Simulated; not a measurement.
## Relaxation of CaIn

Level of theory: DFT PBE, scalar-relativistic, plane waves, PAW. (420 eV cutoff, 12×12×12 k-mesh, Gaussian smearing of 0.10 eV, no spin polarisation)

What was changed: biaxial strain in the a-b plane, c and atoms relaxed: -2.0 %.

Command:

```bash
dft run input.yaml --threads 1 --pin off --max-ram 1331MiB --backend cpu --events-out ev --progress --plain --runs-dir out
```

Input:

```yaml
crystal:
  lattice:
    - [3.7852045374, 0.0, 0.0]
    - [0.0, 3.7852045374, 0.0]
    - [0.0, 0.0, 3.9088030529]
  atoms:
    - { symbol: Ca, position: [0.0, 0.0, 0.0] }
    - { symbol: In, position: [0.5, 0.5, 0.5] }
basis:
  ecutwfc: 420
kpoints:
  mp_grid: { grid: [12, 12, 12] }
hamiltonian:
  xc: pbe
scf:
  occupations: { method: gaussian, width: 0.1 }
output:
  forces: true
  stress: true
  eigenvalues: true
relax:
  adjacent_minimum: "off"
  f_tol: 0.008
  max_steps: 40
  cell: { stress_tol: 0.015, fix: [a, b, gamma] }
```

F is the free energy. Steps run on the plane waves of an earlier cell, but the last one, and at times one on the way, on a freshly chosen basis, so a repeated geometry can differ a little in energy. The held parts of the cell keep their stress, so P needn't end at zero.

Steps:

```csv
step,F − F(1) (eV),largest force component (eV/Å),V (Å³/atom),P (GPa)
1,0.0000,0.000,28.002,1.06
2,-0.0020,0.000,28.266,0.71
3,-0.0028,0.000,28.542,0.37
4,-0.0028,0.000,28.572,0.33
5,-0.0029,0.000,28.572,0.33
```

Relaxed structure:

```xyz
2
Lattice="3.7852 0.0000 0.0000 0.0000 3.7852 0.0000 0.0000 0.0000 3.9884" Properties=species:S:1:pos:R:3 pbc="T T T"
Ca    0.0000    0.0000    0.0000
In    1.8926    1.8926    1.9942
```

It takes space group P4/mmm (No. 123, tetragonal). Conventional cell: a = 3.785 Å, b = 3.785 Å, c = 3.988 Å, α = 90.00°, β = 90.00°, γ = 90.00°. Around Ca (site symmetry 4/mmm) lie 8 In at 3.34 Å and 4 Ca at 3.79 Å. In (site symmetry 4/mmm) has 8 Ca at 3.34 Å and 4 In at 3.79 Å as nearest neighbours.

The run converged. The run took roughly 60 core-seconds.